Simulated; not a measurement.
LiHF2 (R-3m) from a database of computed structures, relaxed with r2SCAN+rVV10, was run in a PAW code under altered settings. All numbers are computed, without spin polarisation but where a row says otherwise.

```
Li H F
1.0
     2.52912   -1.46762   -0.25696
     2.52912    1.46762   -0.25696
    -2.92720    0.00000    4.68458
Li H F
1 1 2
Direct
  0.00000 0.00000 0.00000
  0.00000 0.00000 0.50000
  0.17340 0.17340 0.75979
  0.82660 0.82660 0.24021
```

The base run's other keys:
```yaml
kpoints:
  mp_grid: { grid: [6, 6, 4] }
hamiltonian:
  xc: hse06
scf:
  occupations: { method: fixed }
  n_extra_bands: 5
```

It takes 12 iterations with 645 plane waves at 420 eV and 47 k points, and leaves a mean stress of +1.52 GPa. The gap over this mesh is 10.763 eV. It ran on 4 threads of Arm Neoverse N1 (shared host).

Outcomes, with energy and stress as changes against the base:
```csv
setting,outcome,ΔF (meV/atom),Δ mean stress (GPa),gap on the mesh (eV),iterations,wall time
"PBE hybrid, exx coeff 0.05, omega 0.5 1/Å",converged,–,+2.7,8.763,9,18 s
"PBE hybrid, exx coeff 0.2, unscreened",converged,–,+0.6,10.920,11,21 s
"PBE hybrid, exx coeff 1.0, omega 0.5 1/Å",converged,–,-8.1,14.275,21,28 s
"PBE hybrid, exx coeff 1.5, omega 0.3 1/Å",refused,–,–,–,–,0.05 s
basis.ecutwfc: 600,converged,-4.6,-0.1,10.763,11,36 s
```
A dash marks a value that wasn't obtained or can't be compared. Stress is positive in compression. The base took 21 s.

- PBE hybrid, exx coeff 0.05, omega 0.5 1/Å. That is 5 % exact exchange, screened with ω = 0.5 1/Å, against HSE06's 25 % screened at 0.208 1/Å. The mean stress moves by +2.7 GPa and the gap on the mesh by -2.000 eV (to 8.763). Totals of different functionals aren't comparable.
- PBE hybrid, exx coeff 0.2, unscreened. That is 20 % exact exchange, at all ranges, against HSE06's 25 % screened at 0.208 1/Å. The mean stress moves by +0.6 GPa and the gap on the mesh by +0.157 eV (to 10.920). Totals of different functionals aren't comparable.
- PBE hybrid, exx coeff 1.0, omega 0.5 1/Å. That is 100 % exact exchange, screened with ω = 0.5 1/Å, against HSE06's 25 % screened at 0.208 1/Å. The mean stress moves by -8.1 GPa and the gap on the mesh by +3.513 eV (to 14.275). Totals of different functionals aren't comparable.
- PBE hybrid, exx coeff 1.5, omega 0.3 1/Å. The input is refused before any iteration. Error: invalid value for `hamiltonian.xc.exx.coeff`: must be finite and in (0, 1]; got 1.5
- basis.ecutwfc: 600. 1085 plane waves in place of 645. The free energy moves by -4.6 meV an atom, the mean stress by -0.1 GPa and the gap on the mesh by 0.000 eV (to 10.763). The base cutoff was converged to that degree.

The stress of a hybrid is loosely converged in these runs.

The meshes of the hybrids are coarse, so their gaps aren't converged to the digits shown.
